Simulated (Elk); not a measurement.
# Zr2CN (R-3m) in Elk: reference runs

Aim: a first look at Zr2CN with PBEsol, on the cell as given.

Everything below comes from runs of Elk 11.2.3 (patched build). Logs are shortened: lines on timing, memory, paths and dates and some standing lists are left out, and cuts for length are marked.

### Step 1. Starting point

It takes space group R-3m (No. 166, trigonal). The conventional cell has a = 3.290 Å, b = 3.290 Å, c = 16.118 Å, α = 90.00°, β = 90.00°, γ = 120.00°. Around Zr (site symmetry 3m) lie 3 C at 2.32 Å and 3 N at 2.34 Å. N (site symmetry -3m) has 6 Zr at 2.34 Å as nearest neighbours. C (site symmetry -3m) is surrounded by 6 Zr at 2.32 Å.

The cell comes from a database or a generator and needn't be the stable form of this composition.

### Step 2. Single point, PBEsol

Contents of elk.in:

```
tasks
  0
  33
  43
  53

xctype
  22

rgkmax
  10.0

gmaxvr
  20.0

lmaxapw
  10

lmaxo
  10

nrmtscf
  1.5

nxlo
  2

lorbcnd
  .true.

nempty
  8

epspot
  1e-06

epsengy
  1e-05

maxscl
  120

stype
  3

swidth
  0.001837466

tforce
  .true.

plot3d
  0 0 0
  1 0 0
  0 1 0
  0 0 1
  29 29 29

tshift
  .false.

sppath
  './'

avec
  3.10856696794 1.79473197566 10.15277714139
  -3.10856696794 1.79473197566 10.15277714139
  0.00000000000 -3.58946395133 10.15277714139

atoms
  3
  'Zr.in'
  2
  0.2509327400 0.2509327400 0.2509327400   0.000 0.000 0.000
  0.7490672600 0.7490672600 0.7490672600   0.000 0.000 0.000
  'N.in'
  1
  0.5000000000 0.5000000000 0.5000000000   0.000 0.000 0.000
  'C.in'
  1
  0.0000000000 0.0000000000 0.0000000000   0.000 0.000 0.000

ngridk
  9 9 9
```

Contents of Zr.in:

```
 'Zr'                                       : spsymb
 'zirconium'                                : spname
  -40.0000                                  : spzn
   166291.1793                              : spmass
  0.316228E-06    2.4200    45.9575    600    : rminsp, rmt, rmaxsp, nrmt
  14                                        : nstsp
   1   0   1   2.00000  T                   : nsp, lsp, ksp, occsp, spcore
   2   0   1   2.00000  T
   2   1   1   2.00000  T
   2   1   2   4.00000  T
   3   0   1   2.00000  T
   3   1   1   2.00000  T
   3   1   2   4.00000  T
   3   2   2   4.00000  T
   3   2   3   6.00000  T
   4   0   1   2.00000  F
   4   1   1   2.00000  F
   4   1   2   4.00000  F
   4   2   2   2.00000  F
   5   0   1   2.00000  F
   1                                        : apword
    0.1500   0  F                           : apwe0, apwdm, apwve
   0                                        : nlx
   5                                        : nlorb
   0   2                                    : lorbl, lorbord
    0.1500   0  F                           : lorbe0, lorbdm, lorbve
    0.1500   1  F
   1   2                                    : lorbl, lorbord
    0.1500   0  F                           : lorbe0, lorbdm, lorbve
    0.1500   1  F
   2   2                                    : lorbl, lorbord
    0.1500   0  F                           : lorbe0, lorbdm, lorbve
    0.1500   1  F
   0   2                                    : lorbl, lorbord
    0.1500   0  F                           : lorbe0, lorbdm, lorbve
   -2.0002   0  T
   1   2                                    : lorbl, lorbord
    0.1500   0  F                           : lorbe0, lorbdm, lorbve
   -1.1708   0  T
```

Contents of N.in:

```
 'N'                                        : spsymb
 'nitrogen'                                 : spname
  -7.00000                                  : spzn
   25532.65216                              : spmass
  0.755929E-06    1.6700    34.9411    300    : rminsp, rmt, rmaxsp, nrmt
   4                                        : nstsp
   1   0   1   2.00000  T                   : nsp, lsp, ksp, occsp, spcore
   2   0   1   2.00000  F
   2   1   1   1.00000  F
   2   1   2   2.00000  F
   1                                        : apword
    0.1500   0  F                           : apwe0, apwdm, apwve
   0                                        : nlx
   3                                        : nlorb
   0   2                                    : lorbl, lorbord
    0.1500   0  F                           : lorbe0, lorbdm, lorbve
    0.1500   1  F
   1   2                                    : lorbl, lorbord
    0.1500   0  F                           : lorbe0, lorbdm, lorbve
    0.1500   1  F
   0   2                                    : lorbl, lorbord
    0.1500   0  F                           : lorbe0, lorbdm, lorbve
   -0.6770   0  T
```

Contents of C.in:

```
 'C'                                        : spsymb
 'carbon'                                   : spname
  -6.00000                                  : spzn
   21894.16674                              : spmass
  0.816497E-06    1.6700    39.9481    300    : rminsp, rmt, rmaxsp, nrmt
   4                                        : nstsp
   1   0   1   2.00000  T                   : nsp, lsp, ksp, occsp, spcore
   2   0   1   2.00000  F
   2   1   1   1.00000  F
   2   1   2   1.00000  F
   1                                        : apword
    0.1500   0  F                           : apwe0, apwdm, apwve
   0                                        : nlx
   3                                        : nlorb
   0   2                                    : lorbl, lorbord
    0.1500   0  F                           : lorbe0, lorbdm, lorbve
    0.1500   1  F
   1   2                                    : lorbl, lorbord
    0.1500   0  F                           : lorbe0, lorbdm, lorbve
    0.1500   1  F
   0   2                                    : lorbl, lorbord
    0.1500   0  F                           : lorbe0, lorbdm, lorbve
   -0.5012   0  T
```

Potentials or basis: APW+lo converged.

Run with:

```
OMP_NUM_THREADS=4 elk
```

INFO.OUT:

```text
┌─────────────────────────┐
│ Elk code version 11.2.3 │
└─────────────────────────┘

All units are atomic (Hartree, Bohr, etc.)

┌─────────────────────────────────────────────────┐
│ Ground-state run starting from atomic densities │
└─────────────────────────────────────────────────┘

Lattice vectors :
   3.108566968       1.794731976       10.15277714
  -3.108566968       1.794731976       10.15277714
   0.000000000      -3.589463951       10.15277714

Reciprocal lattice vectors :
   1.010624087      0.5834840887      0.2062879026
  -1.010624087      0.5834840887      0.2062879026
 -0.1666291929E-16  -1.166968177      0.2062879026

Unit cell volume      :    339.8567750
Brillouin zone volume :   0.7298669077

Muffin-tin inner radius fraction :   0.1000000000E-01

Nuclei treated as point charges

Species : 1 (Zr)
 parameters loaded from : Zr.in
 name : zirconium
 nuclear charge    :   -40.00000000
 electronic charge :    40.00000000
 atomic mass :    166291.1793
 muffin-tin radius :    2.420000000
 number of radial points in muffin-tin :    897
 inner part over the whole radius :   0.9968794253E-02
 number on inner part of muffin-tin    :    643
 approximate nuclear radius :   0.8202877663E-04
 number of mesh points to nuclear radius :    330
 atomic positions (lattice), magnetic fields (Cartesian) :
  1 :   0.25093274  0.25093274  0.25093274    0.00000000  0.00000000  0.00000000
  2 :  -0.25093274 -0.25093274 -0.25093274    0.00000000  0.00000000  0.00000000

Species : 2 (N)
 parameters loaded from : N.in
 name : nitrogen
 nuclear charge    :   -7.000000000
 electronic charge :    7.000000000
 atomic mass :    25532.65216
 muffin-tin radius :    1.670000000
 number of radial points in muffin-tin :    449
 inner part over the whole radius :   0.9806329919E-02
 number on inner part of muffin-tin    :    311
 approximate nuclear radius :   0.4939692610E-04
 number of mesh points to nuclear radius :    138
 atomic positions (lattice), magnetic fields (Cartesian) :
  1 :   0.50000000  0.50000000  0.50000000    0.00000000  0.00000000  0.00000000

Species : 3 (C)
 parameters loaded from : C.in
 name : carbon
 nuclear charge    :   -6.000000000
 electronic charge :    6.000000000
 atomic mass :    21894.16674
 muffin-tin radius :    1.670000000
 number of radial points in muffin-tin :    449
 inner part over the whole radius :   0.9712655337E-02
 number on inner part of muffin-tin    :    310
 approximate nuclear radius :   0.4747601631E-04
 number of mesh points to nuclear radius :    135
 atomic positions (lattice), magnetic fields (Cartesian) :
  1 :   0.00000000  0.00000000  0.00000000    0.00000000  0.00000000  0.00000000

Total number of atoms per unit cell :    4
Total muffin-tin volume :    157.7494286
 ratio of muffin-tin to unit cell volume :   0.4641644369

Spin treatment :
 spin-unpolarised

Number of Bravais lattice symmetries :   12
Number of crystal symmetries         :   12
Crystal has inversion symmetry
Real symmetric eigensolver will be used

k-point grid :      9     9     9
k-point offset :    0.000000000       0.000000000       0.000000000
k-point set is reduced with full crystal symmetry group
Total number of k-points :       85

Muffin-tin radius times maximum |G+k| :    10.00000000
 using average radius
Maximum |G+k| for APW functions       :    4.889975550
Maximum (1/2)|G+k|²                   :    11.95593044
Maximum |G| for potential and density :    20.00000000
Constant for pseudocharge density :   12
 order of it for each species :   19  19  19
[... 52 lines left out ...]
 sum of occupied eigenvalues :     -4305.1425708833
 electron kinetic            :      7521.0721248768
 core electron kinetic       :      7370.9369529921
 Coulomb                     :     -14572.679350854
 Coulomb potential           :     -11515.059905868
 nuclear-nuclear             :     -920.92540416707
 electron-nuclear            :     -15805.848828367
 Madelung                    :     -8815.1493979196
 xc potential                :     -311.15478989177
 exchange                    :     -231.47449831585
 correlation                 :     -5.1697033997546
 electron entropic           :    -0.34623621472301E-03
 total energy                :     -7288.2517739288
[... 11 lines left out ...]
 valence                     :    33.00000000
 interstitial                :    6.385192210
 muffin-tins (core leakage)
  species : 1 (Zr)
   atom 1                    :    37.09993652     (  0.9908879040E-05)
   atom 2                    :    37.09993652     (  0.9908879040E-05)
  species : 2 (N)
   atom 1                    :    6.736687280     ( -0.1519141173E-06)
  species : 3 (C)
   atom 1                    :    5.678247478     (  0.1090558139E-04)
 total in muffin-tins        :    86.61480779
 total calculated charge     :    92.99997659
 total charge                :    93.00000000
 error                       :   0.2340767297E-04

┌─────────────────┐
│ Loop number : 2 │
└─────────────────┘

Energies :
 Fermi                       :     0.29247330960388
 sum of occupied eigenvalues :     -4305.1245144213
 electron kinetic            :      7521.0819258367
 core electron kinetic       :      7370.8611172748
 Coulomb                     :     -14572.786058584
 Coulomb potential           :     -11514.893115297
 nuclear-nuclear             :     -920.92540416707
 electron-nuclear            :     -15806.227333875
 Madelung                    :     -8815.3395009359
 xc potential                :     -311.31332496121
 exchange                    :     -231.46898259975
 correlation                 :     -5.1704133796031
 electron entropic           :    -0.34950198265907E-03
 total energy                :     -7288.3438782289
[... 11 lines left out ...]
 valence                     :    33.00000000
 interstitial                :    6.400158434
 muffin-tins (core leakage)
  species : 1 (Zr)
   atom 1                    :    37.11284840     (  0.9888880271E-05)
   atom 2                    :    37.11284840     (  0.9888880271E-05)
  species : 2 (N)
   atom 1                    :    6.719317672     ( -0.1507427294E-06)
  species : 3 (C)
   atom 1                    :    5.654827093     (  0.1092691173E-04)
 total in muffin-tins        :    86.59984157
 total calculated charge     :    92.99997655
 total charge                :    93.00000000
 error                       :   0.2345326396E-04

RMS change in Kohn-Sham potential (target) :    1.249681189     (  0.1000000000E-05)
Absolute change in total energy (target)   :   0.9210430016E-01 (  0.1000000000E-04)

[... 16 loops left out; their totals and residuals stand in TOTENERGY.OUT and RMSDVS.OUT ...]

┌──────────────────┐
│ Loop number : 19 │
└──────────────────┘

Energies :
 Fermi                       :     0.47109379060648
 sum of occupied eigenvalues :     -4292.4304804682
 electron kinetic            :      7525.3228401766
 core electron kinetic       :      7371.0231878014
 Coulomb                     :     -14575.856825758
 Coulomb potential           :     -11507.229808814
 nuclear-nuclear             :     -920.92540416707
 electron-nuclear            :     -15819.755664051
 Madelung                    :     -8822.2419213508
 xc potential                :     -310.52351183124
 exchange                    :     -231.36761047023
 correlation                 :     -5.1948974681659
 electron entropic           :    -0.40605259316819E-03
 total energy                :     -7287.0968995720
[... 11 lines left out ...]
 valence                     :    33.00000000
 interstitial                :    6.760535512
 muffin-tins (core leakage)
  species : 1 (Zr)
   atom 1                    :    37.60815739     (  0.9313221568E-05)
   atom 2                    :    37.60815739     (  0.9313221568E-05)
  species : 2 (N)
   atom 1                    :    6.125643049     ( -0.1367729610E-06)
  species : 3 (C)
   atom 1                    :    4.897506650     (  0.1117934300E-04)
 total in muffin-tins        :    86.23946449
 total calculated charge     :    92.99997449
 total charge                :    93.00000000
 error                       :   0.2551163556E-04

RMS change in Kohn-Sham potential (target) :   0.1434172713E-06 (  0.1000000000E-05)
Absolute change in total energy (target)   :   0.6371009476E-05 (  0.1000000000E-04)

Convergence targets achieved

┌──────────────────┐
│ Loop number : 20 │
└──────────────────┘

Energies :
 Fermi                       :     0.47109378622535
 sum of occupied eigenvalues :     -4292.4304801360
 electron kinetic            :      7525.3228395922
 core electron kinetic       :      7371.0231878404
 Coulomb                     :     -14575.856825666
 Coulomb potential           :     -11507.229808892
 nuclear-nuclear             :     -920.92540416707
 electron-nuclear            :     -15819.755663792
 Madelung                    :     -8822.2419212202
 xc potential                :     -310.52351083603
 exchange                    :     -231.36761044521
 correlation                 :     -5.1948974692175
 electron entropic           :    -0.40605260657915E-03
 total energy                :     -7287.0969000412
[... 11 lines left out ...]
 valence                     :    33.00000000
 interstitial                :    6.760535531
 muffin-tins (core leakage)
  species : 1 (Zr)
   atom 1                    :    37.60815741     (  0.9313220751E-05)
   atom 2                    :    37.60815741     (  0.9313220751E-05)
  species : 2 (N)
   atom 1                    :    6.125643014     ( -0.1367725004E-06)
  species : 3 (C)
   atom 1                    :    4.897506626     (  0.1117934302E-04)
 total in muffin-tins        :    86.23946447
 total calculated charge     :    92.99997449
 total charge                :    93.00000000
 error                       :   0.2551163466E-04

┌──────────────────────────────┐
│ Self-consistent loop stopped │
└──────────────────────────────┘

Wrote STATE.OUT

Warning : forces can be off the total's slope at a low rgkmax or by a GGA

Forces :
 species :    1 (Zr)
  atom :    1
   Hellmann-Feynman          :     0.00000000    0.00000000   -0.16886848
   IBS                       :    -0.00000000   -0.00000000    0.16704600
   total force               :     0.00000000    0.00000000   -0.00182248
   total magnitude           :     0.00182248
  atom :    2
   Hellmann-Feynman          :    -0.00000000   -0.00000000    0.16886848
   IBS                       :     0.00000000    0.00000000   -0.16704600
   total force               :    -0.00000000   -0.00000000    0.00182248
   total magnitude           :     0.00182248
 species :    2 (N)
  atom :    1
   Hellmann-Feynman          :     0.00000000    0.00000000    0.00000000
   IBS                       :     0.00000000   -0.00000000    0.00000000
   total force               :     0.00000000   -0.00000000    0.00000000
   total magnitude           :     0.00000000
 species :    3 (C)
  atom :    1
   Hellmann-Feynman          :     0.00000000    0.00000000    0.00000000
   IBS                       :     0.00000000   -0.00000000    0.00000000
   total force               :     0.00000000   -0.00000000    0.00000000
   total magnitude           :     0.00000000
```

Wall time 8.3 min (4 threads of Arm Neoverse V1, shared host); peak memory 0.74 GiB.

Results:

```
Free energy                          : -198292.0084 eV
Largest force                        : 0.094 eV/Å
Band gap on the k mesh               : none (metal or under the smearing width)
Density of states at the Fermi level : 1.37 states/eV per cell
```

Forces in eV/Å, atoms in the order of the input:
```
Zr   0.000  0.000 -0.094
Zr   0.000  0.000  0.094
N    0.000  0.000  0.000
C    0.000  0.000  0.000
```

Levels at points of the mesh, in eV from the Fermi level:
| k point | band 15 | band 16 | band 17 | band 18 | band 19 | band 20 |
| --- | --- | --- | --- | --- | --- | --- |
| (0.00, 0.00, 0.00) | -0.84 | -0.84 | 0.16 | 0.16 | 0.16 | 2.01 |

Caveat: forces at this basis size can be off by some per cent.
